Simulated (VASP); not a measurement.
# TiSi (Amm2) in VASP: a series of runs, part 3 of 6

VASP 6.6.1. The steps go on from the part before.

### Step 29. Equation of state, LDA, 15.12 Å³/atom

The input, INCAR:

```
  PREC = Accurate
  ENCUT = 500
  EDIFF = 1E-6
  ISMEAR = 0
  SIGMA = 0.05
  LREAL = F
  LASPH = T
  NELM = 100
  ALGO = Normal
  ISIF = 2
  LWAVE = F
  LCHARG = F
  GGA = CA
  ADDGRID = F
```

The input, KPOINTS:

```
regular mesh
0
Gamma
  3 4 4
```

The input, POSCAR:

```
TiSi
1.0
    3.8365648028      0.0000000000      0.0000000000
    0.0000000000      1.8245862525      2.1606653579
    0.0000000000     -1.8245862525      2.1606653579
Ti Si
1 1
Direct
    0.0000000000      0.0448360000      0.0448360000
    0.5000000000      0.5566640000      0.5566640000
```

Launch:

```console
> cat potpaw_LDA.64/Ti_sv/POTCAR potpaw_LDA.64/Si/POTCAR > POTCAR
> mpirun -np 1 vasp_std > vasp.out
```

Run time: 10 s. Hardware: 1 thread of AMD EPYC 7R43 (Zen 3), shared host; peak memory 0.09 GiB.

These settings aren't checked as converged: the numbers below hold their error.

What came out:

| Property | Result |
| --- | --- |
| Free energy | -15.6090 eV |
| Pressure | -12.0 GPa |
| Largest force | 0.038 eV/Å |
| Band gap on the k mesh | none (metal or under the smearing width) |

Caveat: the k mesh is coarse (spacing up to 0.56 Å⁻¹), so the values aren't converged.

### Step 30. Equation of state, LDA, 14.24 Å³/atom

Changes to INCAR since step 29:

```diff
@@ -1,3 +1,3 @@
   PREC = Accurate
-  ENCUT = 500
+  ENCUT = 350
   EDIFF = 1E-6
```

The input, KPOINTS:

```
regular mesh
0
Gamma
  4 5 5
```

The input, POSCAR:

```
TiSi
1.0
    3.7605731540      0.0000000000      0.0000000000
    0.0000000000      1.7884462876      2.1178686032
    0.0000000000     -1.7884462876      2.1178686032
Ti Si
1 1
Direct
    0.0000000000      0.0448360000      0.0448360000
    0.5000000000      0.5566640000      0.5566640000
```

Potentials or basis: VASP PAW LDA potentials, release 64 (Ti_sv, Si).

Launch:

```console
> cat potpaw_LDA.64/Ti_sv/POTCAR potpaw_LDA.64/Si/POTCAR > POTCAR
> mpirun -np 1 vasp_std > vasp.out
```

It took 5.9 s on 1 thread of AMD EPYC 7R43 (Zen 3), shared host; peak memory 0.08 GiB.

The run converged, but some of its settings lie outside the range that counts as converged, so its numbers aren't taken as properties of the crystal.

What came out:

| Item | Value |
| --- | --- |
| Free energy | -15.6751 eV |
| Pressure | -4.4 GPa |
| Largest force | 0.004 eV/Å |
| Band gap on the k mesh | none (metal or under the smearing width) |

Caveat: the k mesh is coarse (spacing up to 0.46 Å⁻¹), so the values aren't converged.

### Step 31. Equation of state, LDA, 15.12 Å³/atom

INCAR is that of step 30.

KPOINTS is that of step 30.

The input, POSCAR:

```
TiSi
1.0
    3.8365648028      0.0000000000      0.0000000000
    0.0000000000      1.8245862525      2.1606653579
    0.0000000000     -1.8245862525      2.1606653579
Ti Si
1 1
Direct
    0.0000000000      0.0448360000      0.0448360000
    0.5000000000      0.5566640000      0.5566640000
```

Launch:

```console
> cat potpaw_LDA.64/Ti_sv/POTCAR potpaw_LDA.64/Si/POTCAR > POTCAR
> mpirun -np 1 vasp_std > vasp.out
```

It took 10 s on 1 thread of AMD EPYC 7R43 (Zen 3), shared host; peak memory 0.09 GiB.

These settings aren't checked as converged: the numbers below hold their error.

Results:

```yaml
Free_energy: -15.5967 eV
Pressure: -10.9 GPa
Largest_force: 0.038 eV/Å
Band_gap_on_the_k_mesh: none (metal or under the smearing width)
```

Caveat: the k mesh is coarse (spacing up to 0.45 Å⁻¹), so the values aren't converged.

### Step 32. Equation of state, LDA, 14.24 Å³/atom

Changes to INCAR since step 31:

```diff
@@ -1,3 +1,3 @@
   PREC = Accurate
-  ENCUT = 350
+  ENCUT = 600
   EDIFF = 1E-6
```

The input, KPOINTS:

```
regular mesh
0
Gamma
  3 4 4
```

The input, POSCAR:

```
TiSi
1.0
    3.7605731540      0.0000000000      0.0000000000
    0.0000000000      1.7884462876      2.1178686032
    0.0000000000     -1.7884462876      2.1178686032
Ti Si
1 1
Direct
    0.0000000000      0.0448360000      0.0448360000
    0.5000000000      0.5566640000      0.5566640000
```

Launch:

```console
> cat potpaw_LDA.64/Ti_sv/POTCAR potpaw_LDA.64/Si/POTCAR > POTCAR
> mpirun -np 1 vasp_std > vasp.out
```

Wall time 6.4 s (1 thread of AMD EPYC 7R43 (Zen 3), shared host); peak memory 0.1 GiB.

These settings aren't checked as converged: the numbers below hold their error.

What came out:

| Item | Value |
| --- | --- |
| Free energy | -15.7021 eV |
| Pressure | -4.7 GPa |
| Largest force | 0.008 eV/Å |
| Band gap on the k mesh | none (metal or under the smearing width) |

Caveat: the k mesh is coarse (spacing up to 0.57 Å⁻¹), so the values aren't converged.

### Step 33. Equation of state, LDA, 15.12 Å³/atom

INCAR is that of step 32.

KPOINTS is that of step 32.

The input, POSCAR:

```
TiSi
1.0
    3.8365648028      0.0000000000      0.0000000000
    0.0000000000      1.8245862525      2.1606653579
    0.0000000000     -1.8245862525      2.1606653579
Ti Si
1 1
Direct
    0.0000000000      0.0448360000      0.0448360000
    0.5000000000      0.5566640000      0.5566640000
```

Potentials or basis: VASP PAW LDA potentials, release 64 (Ti_sv, Si).

Launch:

```console
> cat potpaw_LDA.64/Ti_sv/POTCAR potpaw_LDA.64/Si/POTCAR > POTCAR
> mpirun -np 1 vasp_std > vasp.out
```

Run time: 6.2 s. Hardware: 1 thread of AMD EPYC 7R43 (Zen 3), shared host; peak memory 0.09 GiB.

The run converged, but some of its settings lie outside the range that counts as converged, so its numbers aren't taken as properties of the crystal.

Results:

```
Free energy            : -15.6089 eV
Pressure               : -12.0 GPa
Largest force          : 0.038 eV/Å
Band gap on the k mesh : none (metal or under the smearing width)
```

Caveat: the k mesh is coarse (spacing up to 0.56 Å⁻¹), so the values aren't converged.

### Step 34. Equation of state, LDA, 14.24 Å³/atom

Changes to INCAR since step 33:

```diff
@@ -1,3 +1,3 @@
   PREC = Accurate
-  ENCUT = 600
+  ENCUT = 400
   EDIFF = 1E-6
```

The input, KPOINTS:

```
regular mesh
0
Gamma
  4 5 5
```

The input, POSCAR:

```
TiSi
1.0
    3.7605731540      0.0000000000      0.0000000000
    0.0000000000      1.7884462876      2.1178686032
    0.0000000000     -1.7884462876      2.1178686032
Ti Si
1 1
Direct
    0.0000000000      0.0448360000      0.0448360000
    0.5000000000      0.5566640000      0.5566640000
```

Launch:

```console
> cat potpaw_LDA.64/Ti_sv/POTCAR potpaw_LDA.64/Si/POTCAR > POTCAR
> mpirun -np 1 vasp_std > vasp.out
```

Run time: 7.8 s. Hardware: 1 thread of AMD EPYC 7R43 (Zen 3), shared host; peak memory 0.08 GiB.

The run converged, but some of its settings lie outside the range that counts as converged, so its numbers aren't taken as properties of the crystal.

Results:

* Free energy: -15.6804 eV
* Pressure: -4.4 GPa
* Largest force: 0.004 eV/Å
* Band gap on the k mesh: none (metal or under the smearing width)

Caveat: the k mesh is coarse (spacing up to 0.46 Å⁻¹), so the values aren't converged.

### Step 35. Equation of state, LDA, 15.12 Å³/atom

INCAR is that of step 34.

KPOINTS is that of step 34.

The input, POSCAR:

```
TiSi
1.0
    3.8365648028      0.0000000000      0.0000000000
    0.0000000000      1.8245862525      2.1606653579
    0.0000000000     -1.8245862525      2.1606653579
Ti Si
1 1
Direct
    0.0000000000      0.0448360000      0.0448360000
    0.5000000000      0.5566640000      0.5566640000
```

Launch:

```console
> cat potpaw_LDA.64/Ti_sv/POTCAR potpaw_LDA.64/Si/POTCAR > POTCAR
> mpirun -np 1 vasp_std > vasp.out
```

Run time: 9.2 s. Hardware: 1 thread of AMD EPYC 7R43 (Zen 3), shared host; peak memory 0.08 GiB.

The run converged, but some of its settings lie outside the range that counts as converged, so its numbers aren't taken as properties of the crystal.

Results:

| Item | Value |
| --- | --- |
| Free energy | -15.6000 eV |
| Pressure | -10.8 GPa |
| Largest force | 0.038 eV/Å |
| Band gap on the k mesh | none (metal or under the smearing width) |

Caveat: the k mesh is coarse (spacing up to 0.45 Å⁻¹), so the values aren't converged.

### Step 36. Equation of state, LDA, 14.24 Å³/atom

Changes to INCAR since step 35:

```diff
@@ -4,3 +4,3 @@
   ISMEAR = 0
-  SIGMA = 0.05
+  SIGMA = 0.5
   LREAL = F
```

KPOINTS is that of step 35.

The input, POSCAR:

```
TiSi
1.0
    3.7605731540      0.0000000000      0.0000000000
    0.0000000000      1.7884462876      2.1178686032
    0.0000000000     -1.7884462876      2.1178686032
Ti Si
1 1
Direct
    0.0000000000      0.0448360000      0.0448360000
    0.5000000000      0.5566640000      0.5566640000
```

Potentials or basis: VASP PAW LDA potentials, release 64 (Ti_sv, Si).

Launch:

```console
> cat potpaw_LDA.64/Ti_sv/POTCAR potpaw_LDA.64/Si/POTCAR > POTCAR
> mpirun -np 1 vasp_std > vasp.out
```

Wall time 11 s (1 thread of AMD EPYC 7R43 (Zen 3), shared host); peak memory 0.09 GiB.

The run converged, but some of its settings lie outside the range that counts as converged, so its numbers aren't taken as properties of the crystal.

What came out:

```
Free energy            : -15.7862 eV
Pressure               : -3.5 GPa
Largest force          : 0.044 eV/Å
Band gap on the k mesh : none (metal or under the smearing width)
```

Caveat: the k mesh is coarse (spacing up to 0.46 Å⁻¹), so the values aren't converged.

### Step 37. Equation of state, LDA, 15.12 Å³/atom

INCAR is that of step 36.

KPOINTS is that of step 36.

The input, POSCAR:

```
TiSi
1.0
    3.8365648028      0.0000000000      0.0000000000
    0.0000000000      1.8245862525      2.1606653579
    0.0000000000     -1.8245862525      2.1606653579
Ti Si
1 1
Direct
    0.0000000000      0.0448360000      0.0448360000
    0.5000000000      0.5566640000      0.5566640000
```

Launch:

```console
> cat potpaw_LDA.64/Ti_sv/POTCAR potpaw_LDA.64/Si/POTCAR > POTCAR
> mpirun -np 1 vasp_std > vasp.out
```

Run time: 8.6 s. Hardware: 1 thread of AMD EPYC 7R43 (Zen 3), shared host; peak memory 0.08 GiB.

These settings aren't checked as converged: the numbers below hold their error.

Results:

* Free energy: -15.7111 eV
* Pressure: -10.7 GPa
* Largest force: 0.028 eV/Å
* Band gap on the k mesh: none (metal or under the smearing width)

Caveat: the k mesh is coarse (spacing up to 0.45 Å⁻¹), so the values aren't converged.

### Step 38. Equation of state, LDA, 14.24 Å³/atom

Changes to INCAR since step 37:

```diff
@@ -4,3 +4,3 @@
   ISMEAR = 0
-  SIGMA = 0.5
+  SIGMA = 0.2
   LREAL = F
```

KPOINTS is that of step 37.

The input, POSCAR:

```
TiSi
1.0
    3.7605731540      0.0000000000      0.0000000000
    0.0000000000      1.7884462876      2.1178686032
    0.0000000000     -1.7884462876      2.1178686032
Ti Si
1 1
Direct
    0.0000000000      0.0448360000      0.0448360000
    0.5000000000      0.5566640000      0.5566640000
```

Launch:

```console
> cat potpaw_LDA.64/Ti_sv/POTCAR potpaw_LDA.64/Si/POTCAR > POTCAR
> mpirun -np 1 vasp_std > vasp.out
```

Wall time 9.2 s (1 thread of AMD EPYC 7R43 (Zen 3), shared host); peak memory 0.08 GiB.

These settings aren't checked as converged: the numbers below hold their error.

Results:

* Free energy: -15.7016 eV
* Pressure: -4.0 GPa
* Largest force: 0.026 eV/Å
* Band gap on the k mesh: none (metal or under the smearing width)

Caveat: the k mesh is coarse (spacing up to 0.46 Å⁻¹), so the values aren't converged.

### Step 39. Equation of state, LDA, 15.12 Å³/atom

INCAR is that of step 38.

KPOINTS is that of step 38.

The input, POSCAR:

```
TiSi
1.0
    3.8365648028      0.0000000000      0.0000000000
    0.0000000000      1.8245862525      2.1606653579
    0.0000000000     -1.8245862525      2.1606653579
Ti Si
1 1
Direct
    0.0000000000      0.0448360000      0.0448360000
    0.5000000000      0.5566640000      0.5566640000
```

Potentials or basis: VASP PAW LDA potentials, release 64 (Ti_sv, Si).

Launch:

```console
> cat potpaw_LDA.64/Ti_sv/POTCAR potpaw_LDA.64/Si/POTCAR > POTCAR
> mpirun -np 1 vasp_std > vasp.out
```

It took 7.7 s on 1 thread of AMD EPYC 7R43 (Zen 3), shared host; peak memory 0.09 GiB.

These settings aren't checked as converged: the numbers below hold their error.

Results:

* Free energy: -15.6219 eV
* Pressure: -11.0 GPa
* Largest force: 0.020 eV/Å
* Band gap on the k mesh: none (metal or under the smearing width)

Caveat: the k mesh is coarse (spacing up to 0.45 Å⁻¹), so the values aren't converged.

### Step 40. Equation of state, LDA, 14.24 Å³/atom

Changes to INCAR since step 39:

```diff
@@ -4,3 +4,3 @@
   ISMEAR = 0
-  SIGMA = 0.2
+  SIGMA = 0.01
   LREAL = F
```

KPOINTS is that of step 39.

The input, POSCAR:

```
TiSi
1.0
    3.7605731540      0.0000000000      0.0000000000
    0.0000000000      1.7884462876      2.1178686032
    0.0000000000     -1.7884462876      2.1178686032
Ti Si
1 1
Direct
    0.0000000000      0.0448360000      0.0448360000
    0.5000000000      0.5566640000      0.5566640000
```

Launch:

```console
> cat potpaw_LDA.64/Ti_sv/POTCAR potpaw_LDA.64/Si/POTCAR > POTCAR
> mpirun -np 1 vasp_std > vasp.out
```

Wall time 9.4 s (1 thread of AMD EPYC 7R43 (Zen 3), shared host); peak memory 0.08 GiB.

These settings aren't checked as converged: the numbers below hold their error.

Results:

* Free energy: -15.6779 eV
* Pressure: -4.6 GPa
* Largest force: 0.016 eV/Å
* Band gap on the k mesh: none (metal or under the smearing width)

Caveat: the k mesh is coarse (spacing up to 0.46 Å⁻¹), so the values aren't converged.

### Step 41. Equation of state, LDA, 15.12 Å³/atom

INCAR is that of step 40.

KPOINTS is that of step 40.

The input, POSCAR:

```
TiSi
1.0
    3.8365648028      0.0000000000      0.0000000000
    0.0000000000      1.8245862525      2.1606653579
    0.0000000000     -1.8245862525      2.1606653579
Ti Si
1 1
Direct
    0.0000000000      0.0448360000      0.0448360000
    0.5000000000      0.5566640000      0.5566640000
```

Launch:

```console
> cat potpaw_LDA.64/Ti_sv/POTCAR potpaw_LDA.64/Si/POTCAR > POTCAR
> mpirun -np 1 vasp_std > vasp.out
```

Wall time 7.5 s (1 thread of AMD EPYC 7R43 (Zen 3), shared host); peak memory 0.08 GiB.

The run converged, but some of its settings lie outside the range that counts as converged, so its numbers aren't taken as properties of the crystal.

What came out:

| Item | Value |
| --- | --- |
| Free energy | -15.5971 eV |
| Pressure | -10.7 GPa |
| Largest force | 0.048 eV/Å |
| Band gap on the k mesh | none (metal or under the smearing width) |

Caveat: the k mesh is coarse (spacing up to 0.45 Å⁻¹), so the values aren't converged.

### Step 42. Equation of state, LDA, 14.24 Å³/atom

Changes to INCAR since step 41:

```diff
@@ -1,2 +1,2 @@
-  PREC = Accurate
+  PREC = Low
   ENCUT = 400
@@ -4,3 +4,3 @@
   ISMEAR = 0
-  SIGMA = 0.01
+  SIGMA = 0.05
   LREAL = F
```

KPOINTS is that of step 41.

The input, POSCAR:

```
TiSi
1.0
    3.7605731540      0.0000000000      0.0000000000
    0.0000000000      1.7884462876      2.1178686032
    0.0000000000     -1.7884462876      2.1178686032
Ti Si
1 1
Direct
    0.0000000000      0.0448360000      0.0448360000
    0.5000000000      0.5566640000      0.5566640000
```

Potentials or basis: VASP PAW LDA potentials, release 64 (Ti_sv, Si).

Launch:

```console
> cat potpaw_LDA.64/Ti_sv/POTCAR potpaw_LDA.64/Si/POTCAR > POTCAR
> mpirun -np 1 vasp_std > vasp.out
```

Wall time 3.7 s (1 thread of AMD EPYC 7R43 (Zen 3), shared host); peak memory 0.07 GiB.

The run converged, but some of its settings lie outside the range that counts as converged, so its numbers aren't taken as properties of the crystal.

What came out:

* Free energy: -15.6818 eV
* Pressure: -4.4 GPa
* Largest force: 0.008 eV/Å
* Band gap on the k mesh: none (metal or under the smearing width)

Caveat: the k mesh is coarse (spacing up to 0.46 Å⁻¹), so the values aren't converged.

### Step 43. Equation of state, LDA, 15.12 Å³/atom

INCAR is that of step 42.

KPOINTS is that of step 42.

The input, POSCAR:

```
TiSi
1.0
    3.8365648028      0.0000000000      0.0000000000
    0.0000000000      1.8245862525      2.1606653579
    0.0000000000     -1.8245862525      2.1606653579
Ti Si
1 1
Direct
    0.0000000000      0.0448360000      0.0448360000
    0.5000000000      0.5566640000      0.5566640000
```

Launch:

```console
> cat potpaw_LDA.64/Ti_sv/POTCAR potpaw_LDA.64/Si/POTCAR > POTCAR
> mpirun -np 1 vasp_std > vasp.out
```

Run time: 5.7 s. Hardware: 1 thread of AMD EPYC 7R43 (Zen 3), shared host; peak memory 0.08 GiB.

The run converged, but some of its settings lie outside the range that counts as converged, so its numbers aren't taken as properties of the crystal.

Results:

| Quantity | Value |
| --- | --- |
| Free energy | -15.6013 eV |
| Pressure | -10.8 GPa |
| Largest force | 0.029 eV/Å |
| Band gap on the k mesh | none (metal or under the smearing width) |

Caveat: the k mesh is coarse (spacing up to 0.45 Å⁻¹), so the values aren't converged.

### Step 44. Equation of state, LDA, 14.24 Å³/atom

Changes to INCAR since step 43:

```diff
@@ -1,2 +1,2 @@
-  PREC = Low
+  PREC = Normal
   ENCUT = 400
```

KPOINTS is that of step 43.

The input, POSCAR:

```
TiSi
1.0
    3.7605731540      0.0000000000      0.0000000000
    0.0000000000      1.7884462876      2.1178686032
    0.0000000000     -1.7884462876      2.1178686032
Ti Si
1 1
Direct
    0.0000000000      0.0448360000      0.0448360000
    0.5000000000      0.5566640000      0.5566640000
```

Launch:

```console
> cat potpaw_LDA.64/Ti_sv/POTCAR potpaw_LDA.64/Si/POTCAR > POTCAR
> mpirun -np 1 vasp_std > vasp.out
```

Run time: 4.6 s. Hardware: 1 thread of AMD EPYC 7R43 (Zen 3), shared host; peak memory 0.08 GiB.

The run converged, but some of its settings lie outside the range that counts as converged, so its numbers aren't taken as properties of the crystal.

Results:

```yaml
Free_energy: -15.6804 eV
Pressure: -4.4 GPa
Largest_force: 0.004 eV/Å
Band_gap_on_the_k_mesh: none (metal or under the smearing width)
```

Caveat: the k mesh is coarse (spacing up to 0.46 Å⁻¹), so the values aren't converged.

### Step 45. Equation of state, LDA, 15.12 Å³/atom

INCAR is that of step 44.

KPOINTS is that of step 44.

The input, POSCAR:

```
TiSi
1.0
    3.8365648028      0.0000000000      0.0000000000
    0.0000000000      1.8245862525      2.1606653579
    0.0000000000     -1.8245862525      2.1606653579
Ti Si
1 1
Direct
    0.0000000000      0.0448360000      0.0448360000
    0.5000000000      0.5566640000      0.5566640000
```

Potentials or basis: VASP PAW LDA potentials, release 64 (Ti_sv, Si).

Launch:

```console
> cat potpaw_LDA.64/Ti_sv/POTCAR potpaw_LDA.64/Si/POTCAR > POTCAR
> mpirun -np 1 vasp_std > vasp.out
```

It took 6.2 s on 1 thread of AMD EPYC 7R43 (Zen 3), shared host; peak memory 0.08 GiB.

The run converged, but some of its settings lie outside the range that counts as converged, so its numbers aren't taken as properties of the crystal.

Results:

| Property | Result |
| --- | --- |
| Free energy | -15.6000 eV |
| Pressure | -10.8 GPa |
| Largest force | 0.037 eV/Å |
| Band gap on the k mesh | none (metal or under the smearing width) |

Caveat: the k mesh is coarse (spacing up to 0.45 Å⁻¹), so the values aren't converged.

### Step 46. Equation of state, LDA, 14.24 Å³/atom

Changes to INCAR since step 45:

```diff
@@ -1,2 +1,2 @@
-  PREC = Normal
+  PREC = Accurate
   ENCUT = 400
@@ -5,3 +5,3 @@
   SIGMA = 0.05
-  LREAL = F
+  LREAL = Auto
   LASPH = T
```

KPOINTS is that of step 45.

The input, POSCAR:

```
TiSi
1.0
    3.7605731540      0.0000000000      0.0000000000
    0.0000000000      1.7884462876      2.1178686032
    0.0000000000     -1.7884462876      2.1178686032
Ti Si
1 1
Direct
    0.0000000000      0.0448360000      0.0448360000
    0.5000000000      0.5566640000      0.5566640000
```

Launch:

```console
> cat potpaw_LDA.64/Ti_sv/POTCAR potpaw_LDA.64/Si/POTCAR > POTCAR
> mpirun -np 1 vasp_std > vasp.out
```

Run time: 17 s. Hardware: 1 thread of AMD EPYC 7R43 (Zen 3), shared host; peak memory 0.08 GiB.

These settings aren't checked as converged: the numbers below hold their error.

Results:

| Property | Result |
| --- | --- |
| Free energy | -15.6805 eV |
| Pressure | -4.4 GPa |
| Band gap on the k mesh | none (metal or under the smearing width) |

Caveat: the k mesh is coarse (spacing up to 0.46 Å⁻¹), so the values aren't converged.

### Step 47. Equation of state, LDA, 15.12 Å³/atom

INCAR is that of step 46.

KPOINTS is that of step 46.

The input, POSCAR:

```
TiSi
1.0
    3.8365648028      0.0000000000      0.0000000000
    0.0000000000      1.8245862525      2.1606653579
    0.0000000000     -1.8245862525      2.1606653579
Ti Si
1 1
Direct
    0.0000000000      0.0448360000      0.0448360000
    0.5000000000      0.5566640000      0.5566640000
```

Launch:

```console
> cat potpaw_LDA.64/Ti_sv/POTCAR potpaw_LDA.64/Si/POTCAR > POTCAR
> mpirun -np 1 vasp_std > vasp.out
```

It took 10 s on 1 thread of AMD EPYC 7R43 (Zen 3), shared host; peak memory 0.08 GiB.

The run converged, but some of its settings lie outside the range that counts as converged, so its numbers aren't taken as properties of the crystal.

What came out:

* Free energy: -15.6001 eV
* Pressure: -10.8 GPa
* Largest force: 0.037 eV/Å
* Band gap on the k mesh: none (metal or under the smearing width)

Caveat: the k mesh is coarse (spacing up to 0.45 Å⁻¹), so the values aren't converged.

(Continued in part 4 of 6.)
